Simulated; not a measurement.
**Two inputs for H4NF**

Cell: a COD entry, its atoms then relaxed with PBE in this cell.

Space group P6_3mc (No. 186); a = 4.4360, c = 7.1580 Å, γ = 120.00°.

```
site  Wyckoff  site symmetry       x       y       z
  H1       2b            3m.  0.3333  0.6667  0.2273
  H3       6c            .m.  0.4623  0.5377  0.4231
   N       2b            3m.  0.3333  0.6667  0.3743
   F       2b            3m.  0.3333  0.6667  0.9976
```

One atom of each set is listed.

Reference run. Method: Kohn–Sham DFT, PBE, plane waves and PAW, scalar-relativistic, 420 eV cutoff, Γ-centred 5×5×3 k-points, Fermi–Dirac smearing 0.02 eV.

(1) The input is changed as follows: `hamiltonian.pseudopotentials`: {kind: paw} → {kind: paw, source: jth}; `total_charge`: not typed → 1. What happens to V_zz (10²¹ V/m²) and η?

Answers

(1) 

| site | V_zz reference | η reference | V_zz changed | η changed |
| --- | --- | --- | --- | --- |
| H1 | 2.26 | 0.00 | 2.46 | 0.00 |
| H3 | 2.31 | 0.00 | 2.50 | 0.00 |
| N | -0.061 | 0.00 | -0.047 | 0.00 |
| F | -0.023 | 0.00 | -0.17 | 0.00 |

The largest change of V_zz is on H1, from 2.26 to 2.46. In per cent, |V_zz| changes by +8 to +9 on H (all sites that start above 2). The cutoff that the program takes moves with it, from 420 to 1500 eV. The changed run reads another set of PAW files. The changed cell holds a charge of +1 on a uniform background, so it isn't the neutral crystal. It has an odd number of electrons and no spin polarisation, so the extra carrier is shared by both spins and spread out, where a real one carries spin and can localise. The gap no longer holds the Fermi energy in the changed run, so its gradients also hang on the k-mesh and the smearing. New warnings: radial quadrature taken, xc potential rough in thin density.

On the reference run: The lattice is static: at room temperature ammonium may turn and average the couplings of its hydrogen.

Of two timed runs behind this (inputs of 12 atoms), the shorter needed 8.2 s of wall time and the longer 25 s, on one thread of Intel Xeon Platinum 8488C (Sapphire Rapids). Launch command: `dft run input.yaml --threads 1 --pin off --max-ram 2560MiB --backend cpu --events-out ev --progress --plain --runs-dir out`. The hosts were shared, and the program was a development build.
